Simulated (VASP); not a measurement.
Runs of VASP 6.6.1 on Cu2O (Cuprite). It takes space group Pn-3m (No. 224, cubic). The conventional cell has a = 4.260 Å, b = 4.260 Å, c = 4.260 Å, α = 90.00°, β = 90.00°, γ = 90.00°. Cu (site symmetry -3m) is surrounded by 2 O at 1.84 Å. O (site symmetry -43m) is surrounded by 4 Cu at 1.84 Å. 

```tsv
task	level	potentials or basis	cell	cutoff (eV)	gap on the mesh (eV)	pressure (GPa)	relaxed volume (Å³/atom)
relaxation of cell and atoms	RPBE	VASP PAW PBE potentials, release 64 (Cu, O)	relaxed	600	0.40	0.0	13.85
relaxation of cell and atoms	PBEsol	VASP PAW PBE potentials, release 64 (Cu, O)	relaxed	600	0.55	0.0	12.63
band structure	LDA	VASP PAW LDA potentials, release 64 (Cu, O)	as given	520	0.55	-7.4	-
band structure	RPBE	VASP PAW PBE potentials, release 64 (Cu, O)	as given	520	(a)	-	-
band structure	PBEsol	VASP PAW PBE potentials, release 64 (Cu, O)	as given	520	(c)	(b)	-
relaxation of cell and atoms	LDA	VASP PAW LDA potentials, release 64 (Cu, O)	relaxed	600	0.69	0.0	12.15
```

Alike in all rows: no spin polarisation; k mesh 6 × 6 × 6; smearing fermi-dirac 0.05 eV.

Estimate the missing entries.

(a) 0.54; (b) -2.5; (c) 0.50.

Caveats: the PAW data sets were made with another functional, which shifts forces and pressure a little (some runs).

A k mesh can miss the band edges.

Runs at the PBE level aren't shown here.

Wall-clock times with 6 atoms in the input: PBEsol band structure, 1.7 min; RPBE cell relaxation, 2 min; LDA band structure, 2.2 min; RPBE band structure, 2.3 min; LDA cell relaxation, 2.5 min; PBEsol cell relaxation, 3.5 min. They ran on one MPI rank of Intel Xeon Platinum 8559C (Emerald Rapids). The times give a sense of scale, and aren't a controlled comparison. The hosts were shared with other jobs, which can slow a run.
